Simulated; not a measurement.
A plane-wave DFT run (scalar-relativistic PAW potentials unless the input names others): input and command.

```yaml
crystal:
  lattice:
    - [3.1480728, 0.0, 0.0]
    - [0.0, 3.1480728, 0.0]
    - [0.0, 0.0, 3.1480728]
  atoms:
    - { symbol: Ti, position: [0.5, 0.5, 0.5] }
    - { symbol: Pd, position: [0.0, 0.0, 0.0] }
basis:
  ecutwfc: "400 K"
kpoints:
  mp_grid: { grid: [14, 14, 14] }
hamiltonian:
  xc: pbesol
scf:
  occupations: { method: gaussian, width: 0.1 }
  max_iter: 60
output:
  forces: true
  eigenvalues: true
  stress: true
```

```bash
dft run input.yaml --threads 1 --pin off --max-ram 1331MiB --backend cpu --events-out ev --progress --plain --runs-dir out
```

Task: What is wrong with this input?

Result: The program refuses it, because of a cutoff in the wrong unit (basis.ecutwfc: 420 → "400 K"). With the sound run's settings it is accepted.

Abridged log:
```
Error: inconsistent input (basis.ecutwfc, kpoints): the smallest per-k basis holds n_pw = 0 plane waves (k-point 1, counted from 0 among those solved) but the deck needs at least 16 band(s) per channel, and no run solves more bands than the smallest per-k basis has plane waves; raise basis.ecutwfc until the smallest per-k basis, which caps the automatic band count, holds at least 16 plane waves
```